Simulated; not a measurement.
**C3N4: field gradients at two levels of theory**

Cell: a computed structure from the Materials Project (it need not be an observed phase).

Space group Cmcm (No. 63); a = 7.1350, b = 12.3534, c = 7.1376 Å.

```csv
site,Wyckoff,site symmetry,x,y,z
C1,8g,..m,0.6789,0.9999,0.2500
C2,8g,..m,0.8313,0.8367,0.2500
C3,4c,m2m,0.5000,0.5055,0.2500
C4,4c,m2m,0.5000,0.1793,0.2500
N13,4c,m2m,0.5000,0.0598,0.2500
N14,8g,..m,0.8371,0.0580,0.2500
N15,8g,..m,0.6711,0.8922,0.2500
N16,4c,m2m,0.5000,0.3929,0.2500
N17,8g,..m,0.3343,0.2292,0.2500
```

One atom of each set is listed; the run and its k-mesh use a cell of 28 atoms with edges of 7.13, 7.13, 7.14 Å.

First run. Computed with an electronic-structure code: DFT, PBE, plane waves and PAW, scalar-relativistic, 420 eV cutoff, Γ-centred 5×5×4 k-points, Fermi–Dirac smearing 0.02 eV.

```
site  V_zz (10²¹ V/m²)     η
  C1             -2.02  0.57
  C2             -2.59  0.33
  C3             -2.56  0.34
  C4             -2.08  0.54
 N13             -8.30  0.02
 N14             -9.33  0.29
 N15             -9.42  0.27
 N16             -2.81  0.05
 N17             -9.45  0.25
```

Second run. The same atoms and settings, except that the functional is PBEsol.

Question: Given the first result, estimate the second.

Answer: 

```tsv
site	V_zz	η	change of V_zz
C1	-2.04	0.61	-0.02
C2	-2.57	0.36	+0.02
C3	-2.55	0.38	+0.01
C4	-2.09	0.57	-0.01
N13	-7.98	0.02	+0.32
N14	-9.24	0.27	+0.09
N15	-9.32	0.25	+0.10
N16	-2.64	0.05	+0.17
N17	-9.35	0.23	+0.10
```

The largest change of V_zz is on N13, from -8.30 to -7.98. In per cent, |V_zz| changes by -1 to +1 on C, -6 to -1 on N (all sites that start above 0.5).

Of two timed runs behind this (inputs of 28 atoms), the shorter needed 45 s of wall time and the longer 46 s, on one thread of Intel Xeon 6975P-C (Granite Rapids). Launch command: `dft run input.yaml --threads 1 --pin off --max-ram 2560MiB --backend cpu --events-out ev --progress --plain --runs-dir out`. The hosts were shared with other jobs. The program was a development build.
